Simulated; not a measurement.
# Cd2SeS: a listed cell, distorted in several ways

How do energy, forces, pressure and gap of Cd2SeS change under moves of single atoms, further strains and shifts, distortions that keep the symmetry? Each case is one self-consistent run.

Computed with an electronic-structure code (DFT PBE, scalar-relativistic, plane waves, PAW, unless a step's input says otherwise).

1 further run of the same task is left out (it didn't finish).

## 1. The structure to begin with

It takes space group P3m1 (No. 156, trigonal). The conventional cell has a = 4.298 Å, b = 4.298 Å, c = 7.008 Å, α = 90.00°, β = 90.00°, γ = 120.00°. Cd (site symmetry 3m) is surrounded by 1 S at 2.58 Å and 3 Se at 2.66 Å. Around Cd (site symmetry 3m) lie 3 S at 2.60 Å and 1 Se at 2.69 Å. Se (site symmetry 3m) is surrounded by 4 Cd at 2.66 to 2.69 Å. Around S (site symmetry 3m) lie 4 Cd at 2.58 to 2.60 Å.

Coordinates:

```cif
data_structure
_symmetry_space_group_name_H-M 'P3m1'
_symmetry_Int_Tables_number 156
_cell_length_a 4.2977
_cell_length_b 4.2977
_cell_length_c 7.0079
_cell_angle_alpha 90.000
_cell_angle_beta 90.000
_cell_angle_gamma 120.000
_cell_volume 112.09
loop_
_atom_site_label
_atom_site_type_symbol
_atom_site_symmetry_multiplicity
_atom_site_Wyckoff_symbol
_atom_site_fract_x
_atom_site_fract_y
_atom_site_fract_z
_atom_site_occupancy
Cd1 Cd 1 a 0.00000 0.00000 0.49023 1
Cd2 Cd 1 b 0.33333 0.66667 0.00964 1
Se1 Se 1 b 0.33333 0.66667 0.62575 1
S1 S 1 a 0.00000 0.00000 0.12238 1
```

The structure comes from the Materials Project (structure only).

## 2. A change within the space group

The change: strain xx, yy, zz, yz, xz, xy = -1.7, -1.7, -4.7, +0.0, +0.0, +0.0 %; atoms moved by 0.03 Å root mean square, at most 0.04 Å.

Contents of input.yaml:

```yaml
crystal:
  lattice:
    - [4.2230451617, 0.0, 0.0]
    - [-2.1115225809, 3.6572643914, 0.0]
    - [0.0, 0.0, 6.6759801348]
  atoms:
    - { symbol: Cd, position: [0.0, 0.0, 0.4842471501] }
    - { symbol: Cd, position: [0.33333333, 0.66666667, 0.0140852782] }
    - { symbol: Se, position: [0.33333333, 0.66666667, 0.629399488] }
    - { symbol: S, position: [0.0, 0.0, 0.1202670837] }
basis:
  ecutwfc: 420
kpoints:
  mp_grid: { grid: [9, 9, 6] }
hamiltonian:
  xc: pbe
scf:
  occupations: { method: gaussian, width: 0.05 }
output:
  forces: true
  stress: true
  eigenvalues: true
```

Run with:

```console
> dft run input.yaml --threads 1 --pin off --max-ram 1331MiB --backend cpu --events-out ev --progress --plain --runs-dir out
```

The log of the run, shortened:

```text
Warning: RAYON_NUM_THREADS=1 ignored (pool sized by the plan → 1); use --threads N
[...]
Pseudopotentials: kind: paw
Pseudopotential: Cd, paw, valence charge 20, recommended cutoff 420 eV (normal), Cd.paw
Pseudopotential: Se, paw, valence charge 16, recommended cutoff 420 eV (normal), Se.paw
Pseudopotential: S, paw, valence charge 6, recommended cutoff 420 eV (normal), S.paw
Functional definition: PBE
[...]
Crystal: 4 atoms, lattice volume = 103.109 Å³
Basis set: ecut = 420 eV, 2033 PW (Γ), exchange–correlation on 60×60×90 points (8 copies of the dense FFT grid, shifted against one another)
Bands: 38, of which v1, the nominal top of the filled ones, is band 31 counted from 1 (30 counted from 0)
Symmetry: 6 space group operations
Space group: P3m1 (ITA 156), of the structure as read, at distance tolerance 4.7e-5 Å
k-points: 62 of 486 (time reversal used)
[...]
SCF iter   1: F=—  HF=-22882.447622 eV  |F-HF|=—  |Δ(HF+E_count)|=         —  Δρ=7.93e-4  dr2=1.25e-3  ethr=1.77e-3  ⟨swp⟩=6.7  Hψ=9161  notcnv=0  defer=11
[...]
SCF iter   6: F=-22882.448927 eV  HF=-22882.448927 eV  |F-HF|=6.84e-8  |Δ(HF+E_count)|=   7.54e-7  Δρ=7.94e-6  dr2=8.72e-8  ethr=1.61e-10  ⟨swp⟩=5.4  Hψ=10500  notcnv=0
[...]
SCF converged after 6 iterations
Free energy (F): -22882.448927 eV
[...]
E sigma→0 (E₀):  -22882.448927 eV
Fermi energy:    8.119219 eV
[...]
--- Forces (eV/Å), atoms counted from 1 ---
  atom   1  Cd     0.00000000     0.00000000     0.60758831
  atom   2  Cd     0.00000000    -0.00000000     0.18782103
  atom   3  Se    -0.00000000    -0.00000000    -0.38403900
  atom   4  S      0.00000000     0.00000000    -0.41143325
[...]
--- Stress (GPa, compression-positive) ---
        3.152307      -0.000000       0.000000
       -0.000000       3.152307       0.000000
        0.000000       0.000000       7.484070
  P = ⅓ Tr σ = 4.5962 GPa (45.962 kbar)
--- Band table (eV; the first three rows and the last of 62) ---
[...]
```

It took 30 s on 1 thread of an x86-64 CPU, shared host; peak memory 0.48 GiB.

## 3. A distortion that keeps the symmetry

The change: strain xx, yy, zz, yz, xz, xy = -5.9, -5.9, +3.1, +0.0, +0.0, +0.0 %; atoms moved by 0.25 Å root mean square, at most 0.36 Å.

Contents of input.yaml:

```yaml
crystal:
  lattice:
    - [4.0426726902, 0.0, 0.0]
    - [-2.0213363451, 3.5010572489, 0.0]
    - [0.0, 0.0, 7.222804465]
  atoms:
    - { symbol: Cd, position: [0.0, 0.0, 0.4588841415] }
    - { symbol: Cd, position: [0.33333333, 0.66666667, -0.0255199119] }
    - { symbol: Se, position: [0.33333333, 0.66666667, 0.677167114] }
    - { symbol: S, position: [0.0, 0.0, 0.1374676564] }
basis:
  ecutwfc: 420
kpoints:
  mp_grid: { grid: [9, 9, 6] }
hamiltonian:
  xc: pbe
scf:
  occupations: { method: gaussian, width: 0.05 }
output:
  forces: true
  stress: true
  eigenvalues: true
  populations: true
```

Run with:

```console
> dft run input.yaml --threads 1 --pin off --max-ram 1331MiB --backend cpu --events-out ev --progress --plain --runs-dir out
```

The log of the run, shortened:

```text
Warning: RAYON_NUM_THREADS=1 ignored (pool sized by the plan → 1); use --threads N
[...]
[... 5 set-up lines as earlier in the session ...]
[...]
Crystal: 4 atoms, lattice volume = 102.229 Å³
Basis set: ecut = 420 eV, 2005 PW (Γ), exchange–correlation on 60×60×100 points (8 copies of the dense FFT grid, shifted against one another)
Bands: 38, of which v1, the nominal top of the filled ones, is band 31 counted from 1 (30 counted from 0)
[... 2 set-up lines as earlier in the session ...]
k-points: 62 of 486 (time reversal used)
[...]
SCF iter   7: F=-22880.942774 eV  HF=-22880.942774 eV  |F-HF|=6.43e-9  |Δ(HF+E_count)|=   5.54e-7  Δρ=7.79e-6  dr2=5.59e-8  ethr=1.61e-10  ⟨swp⟩=8.4  Hψ=10639  notcnv=0
[...]
SCF converged after 7 iterations
Free energy (F): -22880.942774 eV
[...]
E sigma→0 (E₀):  -22880.942774 eV
Fermi energy:    8.319962 eV
[...]
--- Forces (eV/Å), atoms counted from 1 ---
  atom   1  Cd     0.00000000    -0.00000000     2.19572682
  atom   2  Cd     0.00000000     0.00000000     6.51291332
  atom   3  Se    -0.00000000     0.00000000    -7.67993123
  atom   4  S     -0.00000000    -0.00000000    -1.02884178
[...]
--- Stress (GPa, compression-positive) ---
        1.462743       0.000000       0.000000
        0.000000       1.462743       0.000000
        0.000000       0.000000      23.403099
  P = ⅓ Tr σ = 8.7762 GPa (87.762 kbar)
--- Band table (eV; the first three rows and the last of 62) ---
[...]
--- Löwdin populations: 4 sites ---
  site symbol       q [e]
     0     Cd     18.7899
     1     Cd     18.7003
     2     Se     17.0526
     3      S      7.0649
  spilling = 0.006327 (of n_electrons = 62.000000)
```

Wall time 39 s (1 thread of an x86-64 CPU, shared host); peak memory 0.47 GiB.

Per atom:

| atom | Löwdin electrons |
| --- | --- |
| Cd1 | 18.79 |
| Cd2 | 18.70 |
| Se3 | 17.05 |
| S4 | 7.06 |

The Löwdin counts miss 0.39 of the 62 electrons, which the atomic orbitals do not span, so they are no charges.

## 4. A distortion that keeps the symmetry

What differs from the listed cell: strain xx, yy, zz, yz, xz, xy = +4.4, +4.4, +2.9, +0.0, +0.0, +0.0 %; atoms moved by 0.25 Å root mean square, at most 0.41 Å.

Contents of input.yaml:

```yaml
crystal:
  lattice:
    - [4.4881243622, 0.0, 0.0]
    - [-2.2440621812, 3.8868297131, 0.0]
    - [0.0, 0.0, 7.2133438365]
  atoms:
    - { symbol: Cd, position: [0.0, 0.0, 0.4861117614] }
    - { symbol: Cd, position: [0.33333333, 0.66666667, 0.0682870486] }
    - { symbol: Se, position: [0.33333333, 0.66666667, 0.5898797668] }
    - { symbol: S, position: [0.0, 0.0, 0.1037204232] }
basis:
  ecutwfc: 420
kpoints:
  mp_grid: { grid: [9, 9, 6] }
hamiltonian:
  xc: pbe
scf:
  occupations: { method: gaussian, width: 0.05 }
output:
  forces: true
  stress: true
  eigenvalues: true
  populations: true
```

Run with:

```console
> dft run input.yaml --threads 1 --pin off --max-ram 1331MiB --backend cpu --events-out ev --progress --plain --runs-dir out
```

The log of the run, shortened:

```text
Warning: RAYON_NUM_THREADS=1 ignored (pool sized by the plan → 1); use --threads N
[...]
[... 5 set-up lines as earlier in the session ...]
[...]
Crystal: 4 atoms, lattice volume = 125.834 Å³
Basis set: ecut = 420 eV, 2479 PW (Γ), exchange–correlation on 60×60×100 points (8 copies of the dense FFT grid, shifted against one another)
Bands: 38, of which v1, the nominal top of the filled ones, is band 31 counted from 1 (30 counted from 0)
[... 1 set-up line as earlier in the session ...]
Space group: P3m1 (ITA 156), of the structure as read, at distance tolerance 5.0e-5 Å
k-points: 62 of 486 (time reversal used)
[...]
SCF converged after 7 iterations
Free energy (F): -22882.130549 eV
[...]
E sigma→0 (E₀):  -22882.130545 eV
Entropy (-TS):   -0.000007 eV (-0.002 meV/atom)
Fermi energy:    5.351342 eV
[...]
--- Forces (eV/Å), atoms counted from 1 ---
  atom   1  Cd    -0.00000000    -0.00000000     0.02995372
  atom   2  Cd     0.00000000     0.00000000    -0.37198678
  atom   3  Se     0.00000000     0.00000000     0.13497995
  atom   4  S     -0.00000000    -0.00000000     0.20703998
[...]
--- Stress (GPa, compression-positive) ---
       -3.511096       0.000000      -0.000000
        0.000000      -3.511096       0.000000
       -0.000000       0.000000      -3.091062
  P = ⅓ Tr σ = -3.3711 GPa (-33.711 kbar)
--- Band table (eV; the first three rows and the last of 62) ---
[...]
--- Löwdin populations: 4 sites ---
  site symbol       q [e]
     0     Cd     18.8112
     1     Cd     18.7783
     2     Se     17.0328
     3      S      7.0187
  spilling = 0.005790 (of n_electrons = 62.000000)
```

Run time: 45 s. Hardware: 1 thread of an x86-64 CPU, shared host; peak memory 0.51 GiB.

Per atom:

| atom | Löwdin electrons |
| --- | --- |
| Cd1 | 18.81 |
| Cd2 | 18.78 |
| Se3 | 17.03 |
| S4 | 7.02 |

The Löwdin counts miss 0.36 of the 62 electrons, which the atomic orbitals do not span, so they are no charges.

## 5. A distortion that keeps the symmetry

What differs from the listed cell: strain xx, yy, zz, yz, xz, xy = +0.2, +0.2, -5.8, +0.0, +0.0, +0.0 %; atoms moved by 0.25 Å root mean square, at most 0.42 Å.

Contents of input.yaml:

```yaml
crystal:
  lattice:
    - [4.3073221254, 0.0, 0.0]
    - [-2.1536610628, 3.730250383, 0.0]
    - [0.0, 0.0, 6.6031683343]
  atoms:
    - { symbol: Cd, position: [0.0, 0.0, 0.4969403391] }
    - { symbol: Cd, position: [0.33333333, 0.66666667, 0.0292355753] }
    - { symbol: Se, position: [0.33333333, 0.66666667, 0.6590462631] }
    - { symbol: S, position: [0.0, 0.0, 0.0627768224] }
basis:
  ecutwfc: 420
kpoints:
  mp_grid: { grid: [9, 9, 6] }
hamiltonian:
  xc: pbe
scf:
  occupations: { method: gaussian, width: 0.05 }
output:
  forces: true
  stress: true
  eigenvalues: true
```

Run with:

```console
> dft run input.yaml --threads 1 --pin off --max-ram 1331MiB --backend cpu --events-out ev --progress --plain --runs-dir out
```

The log of the run, shortened:

```text
Warning: RAYON_NUM_THREADS=1 ignored (pool sized by the plan → 1); use --threads N
[...]
[... 5 set-up lines as earlier in the session ...]
[...]
Crystal: 4 atoms, lattice volume = 106.096 Å³
Basis set: ecut = 420 eV, 2033 PW (Γ), exchange–correlation on 60×60×90 points (8 copies of the dense FFT grid, shifted against one another)
Bands: 38, of which v1, the nominal top of the filled ones, is band 31 counted from 1 (30 counted from 0)
[... 2 set-up lines as earlier in the session ...]
k-points: 62 of 486 (time reversal used)
[...]
SCF iter   1: F=—  HF=-22881.836392 eV  |F-HF|=—  |Δ(HF+E_count)|=         —  Δρ=1.12e-3  dr2=2.83e-3  ethr=1.77e-3  ⟨swp⟩=6.7  Hψ=9206  notcnv=0  defer=16
[...]
SCF iter   7: F=-22881.837332 eV  HF=-22881.837332 eV  |F-HF|=2.39e-8  |Δ(HF+E_count)|=   1.88e-7  Δρ=3.28e-6  dr2=1.65e-8  ethr=1.61e-10  ⟨swp⟩=6.2  Hψ=8844  notcnv=0
[...]
SCF converged after 7 iterations
Free energy (F): -22881.837332 eV
[...]
E sigma→0 (E₀):  -22881.837332 eV
Fermi energy:    7.603206 eV
[...]
--- Forces (eV/Å), atoms counted from 1 ---
  atom   1  Cd     0.00000000    -0.00000000    -0.14810719
  atom   2  Cd     0.00000000     0.00000000     1.37178910
  atom   3  Se     0.00000000     0.00000000    -2.98494071
  atom   4  S      0.00000000    -0.00000000     1.76128866
[...]
--- Stress (GPa, compression-positive) ---
        2.162457       0.000000       0.000000
        0.000000       2.162457      -0.000000
       -0.000000      -0.000000       5.733246
  P = ⅓ Tr σ = 3.3527 GPa (33.527 kbar)
--- Band table (eV; the first three rows and the last of 62) ---
[...]
```

Run time: 31 s. Hardware: 1 thread of an x86-64 CPU, shared host; peak memory 0.48 GiB.

## 6. A single atom displaced

Against the listed cell: atom 1 (Cd) moved by 0.15 Å.

Contents of input.yaml:

```yaml
crystal:
  lattice:
    - [4.2976524075, 0.0, 0.0]
    - [-2.1488262038, 3.7218761616, 0.0]
    - [0.0, 0.0, 7.0078730001]
  atoms:
    - { symbol: Cd, position: [-0.0218397126, -0.0325803425, 0.5023590692] }
    - { symbol: Cd, position: [0.33333333, 0.66666667, 0.009644] }
    - { symbol: Se, position: [0.33333333, 0.66666667, 0.625746] }
    - { symbol: S, position: [0.0, 0.0, 0.122382] }
basis:
  ecutwfc: 420
kpoints:
  mp_grid: { grid: [9, 9, 6] }
hamiltonian:
  xc: pbe
scf:
  occupations: { method: gaussian, width: 0.05 }
output:
  forces: true
  stress: true
  eigenvalues: true
```

Run with:

```console
> dft run input.yaml --threads 1 --pin off --max-ram 1331MiB --backend cpu --events-out ev --progress --plain --runs-dir out
```

The log of the run:

```text
Warning: RAYON_NUM_THREADS=1 ignored (pool sized by the plan → 1); use --threads N
Engine: dft, x86_64-unknown-linux-gnu
[... 5 set-up lines as earlier in the session ...]
  parameter kappa = 0.804
  parameter beta = 0.06672455060314922
  exchange = pbe_x(kappa = kappa, mu = beta*pi^2/3)
  correlation = pbe_c(beta = beta)
Crystal: 4 atoms, lattice volume = 112.093 Å³
Basis set: ecut = 420 eV, 2189 PW (Γ), exchange–correlation on 60×60×96 points (8 copies of the dense FFT grid, shifted against one another)
Bands: 38, of which v1, the nominal top of the filled ones, is band 31 counted from 1 (30 counted from 0)
Symmetry: 1 space group operations
Space group: P1 (ITA 1), of the structure as read, at distance tolerance 4.8e-5 Å
k-points: 244 of 486 (time reversal used)
Non-local potential: Cd, projectors of the file, l = 0: 3, l = 1: 2, l = 2: 2, l = 3: 1
Non-local potential: Se, projectors of the file, l = 0: 2, l = 1: 2, l = 2: 3, l = 3: 1
Non-local potential: S, projectors of the file, l = 0: 2, l = 1: 2, l = 2: 2
PAW form: soft (Blöchl's): semilocal exchange-correlation on the pseudo side does not see the compensation charge
PAW one-centre angular grid: Cd, 590 points (default); XC on 64 Gauss nodes
PAW one-centre angular grid: Se, 590 points (default); XC on 64 Gauss nodes
PAW one-centre angular grid: S, 110 points (default); XC on 64 Gauss nodes
Initial density: superposition of atomic densities (neutral atoms: chi_scale 0, normalization atom), corrected by the library's trained network
Initial wavefunctions: pseudopotential atomic-orbital guess
Functional: x = pbe(κ = 0.804, μ = 0.2195149727645171), c = pbe(β = 0.06672455060314922)
SCF iter   1: F=—  HF=-22882.532567 eV  |F-HF|=—  |Δ(HF+E_count)|=         —  Δρ=8.45e-4  dr2=1.68e-3  ethr=1.77e-3  ⟨swp⟩=6.5  Hψ=35705  notcnv=0  defer=66
preconditioner: auto → Resta (q_TF=auto, 2.472 Å⁻¹)  ε∞=4.2  [insulator: Δε(μ)=0.710 eV  Ē_g=11.685 eV  σ=0.050 eV  W_gap=1.00  n_scr=34 (ndim 8)  ℏωp=21.0 eV  f_vac=0.184  D(μ)=0.00/eV (n_scr^D=0)  ε∞_Penn≈4.2]
SCF iter   2: F=—  HF=-22882.533685 eV  |F-HF|=—  |Δ(HF+E_count)|=   1.12e-3  Δρ=4.75e-4  dr2=4.63e-4  ethr=2.70e-6  ⟨swp⟩=2.0  Hψ=15616  notcnv=0  defer=123
SCF iter   3: F=—  HF=-22882.533715 eV  |F-HF|=—  |Δ(HF+E_count)|=   2.99e-5  Δρ=1.96e-4  dr2=3.72e-5  ethr=7.47e-7  ⟨swp⟩=2.0  Hψ=13956  notcnv=0
automatic band count: iteration 3 solves 37 bands in place of 38: the levels show a gap, and the empty bands left out lie too high to hold charge; the band table lists the bands solved (type scf.n_extra_bands for more)
SCF iter   4: F=—  HF=-22882.533709 eV  |F-HF|=—  |Δ(HF+E_count)|=   6.40e-6  Δρ=8.69e-5  dr2=8.64e-6  ethr=6.01e-8  ⟨swp⟩=2.0  Hψ=14324  notcnv=0
SCF iter   5: F=—  HF=-22882.533720 eV  |F-HF|=—  |Δ(HF+E_count)|=   1.10e-5  Δρ=2.77e-5  dr2=1.64e-6  ethr=1.39e-8  ⟨swp⟩=2.0  Hψ=13101  notcnv=0
SCF iter   6: F=—  HF=-22882.533721 eV  |F-HF|=—  |Δ(HF+E_count)|=   1.38e-6  Δρ=9.17e-6  dr2=1.30e-7  ethr=2.64e-9  ⟨swp⟩=2.0  Hψ=14321  notcnv=0
```

Run time: 1.8 min. Hardware: 1 thread of an x86-64 CPU, shared host.

The run hit its time limit, so its numbers aren't used.

## 7. Results

| step | case | energy (meV/atom) | pressure (GPa) | largest force (eV/Å) | gap on the mesh (eV) |
| --- | --- | --- | --- | --- | --- |
| 2 | a change within the space group | +0.0 | 4.6 | 0.61 | 0.85 |
| 3 | a distortion that keeps the symmetry | +376.5 | 8.8 | 7.68 | 0.39 |
| 4 | a distortion that keeps the symmetry | +79.6 | -3.4 | 0.37 | 0.19 |
| 5 | a distortion that keeps the symmetry | +152.9 | 3.4 | 2.98 | 0.67 |
| 6 | a single atom displaced | timeout |  |  |  |

Energies are counted from step 2, with the smearing taken to zero. 

Among the distorted cells of the listed formula and level the largest force, 7.68 eV/Å, acts on Se3 in step 3. The pressure is 8.8 GPa in the smallest cell and -3.4 GPa in the largest; between them shape and moved atoms count too. Among the distorted cells of the listed formula and level the gap runs from 0.19 eV to 0.85 eV.

These are semilocal Kohn-Sham gaps, which aren't the measured quantity. Such gaps usually fall short of the measured ones.
